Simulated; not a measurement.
**HfC: a single-point run**

Aim: a sound single-point run of HfC. The structure is shown as the input types it.

Method: Kohn-Sham DFT, with the functional, basis and potentials that each input names.

**Experimental background.**

Hafnium carbide has the rock-salt structure ($Fm\bar{3}m$), with carbon in the octahedral holes of a face-centred cubic hafnium lattice and strong Hf–C bonds of mixed covalent, ionic and metallic character. The phase tolerates many carbon vacancies and its properties shift with carbon content, so the compiled values below are not fine tests of a calculation on stoichiometric HfC.

Reference works give the cubic cell edge as $4.638$ Å [7] and $4.64$ Å [9]; a third prints $4.641$ under the unit kX [8], though the number fits ångströms. At room temperature, zero-point motion and thermal expansion together enlarge the cell by roughly 0.1–0.2% over a static lattice, which is more than these values differ among themselves. The compiled X-ray density is $12.67$ g/cm³ [12], and a handbook gives $12.7$ g/cm³ [11]. An older handbook figure of $12.2$ g/cm³ [10] is too low for the ideal crystal with this cell.

The stiffness of the Hf–C network shows in the elastic modulus, measured by nanoindentation on a hot-pressed polycrystal at room temperature as $428 \pm 32$ GPa [1]. Compiled moduli are $433$ GPa [3] and $464$ GPa [2], the latter for hard-coating material, with a Poisson ratio of $0.18$ [2]. The first lies within the measured uncertainty and the second just above it.

Compiled mean linear expansion coefficients are $6.59 \times 10^{-6}$ K⁻¹ over 0–1200 °C [13] and $6.6 \times 10^{-6}$ K⁻¹ over 20–1500 °C [14]. An older value of $5.60 \times 10^{-6}$ K⁻¹ over 20–1000 °C [9] is low beside later measurements.

For the enthalpy of formation from the elements, compilations give $-230.1$ kJ/mol [4], $-251.04$ kJ/mol at 298 K [6] and $-60.1$ kcal/mol at 298.15 K [5]. The last two nearly coincide once converted, but both may be too negative.

In X-ray photoemission from an oxygen-deficient hafnium oxide film annealed in vacuum, a C 1s component at $282$ eV is attributed to Hf–C bonds, supported by new Hf 4f doublets [15]. It belongs to a carbide surface layer, not to bulk HfC.

Sources

[1] "High-entropy high-hardness metal carbides discovered by entropy descriptors" (2018, arXiv:1811.07730)
[2] a printed reference work, on hard coating materials and their mechanical thermal properties
[3] a printed reference work, on properties of hard compounds for cemented carbide tools
[4] a printed reference work, on thermochemical data of elements and inorganic compounds
[5] a printed reference work, on standard thermochemical properties of inorganic compounds
[6] a printed reference work, on heats of formation of ceramic compounds
[7] a printed reference work, on crystal data of ultrahigh-temperature ceramics and nitrides
[8] a printed reference work, on carbide, nitride and boride phases in superalloys
[9] a printed reference work, on properties of boride, silicide and carbide ceramics
[10] a printed reference work, on composition and properties of non-oxide ceramics
[11] a printed reference work, on thermal and electrical properties of inorganic compounds
[12] a printed reference work, on densities of metal borides and carbides
[13] a printed reference work, on physical properties of refractory transition metal compounds
[14] a printed reference work, on ultra-high temperature boride and carbide ceramics properties
[15] "Hafnium carbide formation in oxygen deficient hafnium oxide thin films" (2016, arXiv:1606.08227)

The runs below aren't set against these values.

## Step 1: The starting structure

Symmetry: Fm-3m, No. 225, cubic system. The conventional cell has a = 4.650 Å, b = 4.650 Å, c = 4.650 Å, α = 90.00°, β = 90.00°, γ = 90.00°. Around Hf (site symmetry m-3m) lie 6 C at 2.33 Å. C (site symmetry m-3m) is surrounded by 6 Hf at 2.33 Å.

Structure file:

```cif
data_structure
_symmetry_space_group_name_H-M 'P 1'
_symmetry_Int_Tables_number 1
_cell_length_a 3.2880
_cell_length_b 3.2880
_cell_length_c 3.2880
_cell_angle_alpha 60.000
_cell_angle_beta 60.000
_cell_angle_gamma 60.000
_cell_volume 25.14
loop_
_atom_site_label
_atom_site_type_symbol
_atom_site_fract_x
_atom_site_fract_y
_atom_site_fract_z
_atom_site_occupancy
Hf1 Hf 0.50000 0.50000 0.50000 1
C1 C 0.00000 0.00000 0.00000 1
```

## Step 2: The calculation

input.yaml

```yaml
crystal:
  lattice:
    - [0.0, 2.325, 2.325]
    - [2.325, 0.0, 2.325]
    - [2.325, 2.325, 0.0]
  atoms:
    - { symbol: Hf, position: [0.5, 0.5, 0.5], spin: 0.5 }
    - { symbol: C, position: [0.0, 0.0, 0.0] }
magnetization:
  spin_polarized: true
  initial_magnetization: 0.5
  spin_locking: { lock_magnetization: hard }
kpoints:
  mp_grid: { grid: [14, 14, 14] }
scf:
  occupations: { method: fermi_dirac, width: 0.03 }
  lower_state_search: "off"
  max_iter: 60
hamiltonian:
  xc: lda
  pseudopotentials: { kind: all_electron, lapw: { basis_error: 0.0005 } }
  hubbard: { sites: [{ species: Hf, l: d, u_eff: -5.0 }] }
output:
  forces: true
  stress: true
  eigenvalues: false
```

On the command line:

```console
$ dft run input.yaml --threads 1 --pin off --max-ram 3072MiB --backend cpu --events-out ev --progress --plain --runs-dir out
```

What happens when this is run?

The run converged and reported no error. It gives a pressure of -17 GPa, which is large.

Look at the input: hamiltonian.hubbard.sites is [{species: Hf, l: d, u_eff: -5.0}]. The Hubbard parameter is far from any physical value.

Run again and compare: delete hamiltonian.hubbard.sites.

Cost: of two timed runs behind this (inputs of 2 atoms), the shorter needed 57 s of wall time and the longer 62 s, on one thread of Arm Neoverse V2. The hosts were shared with other jobs. The program was a development build.
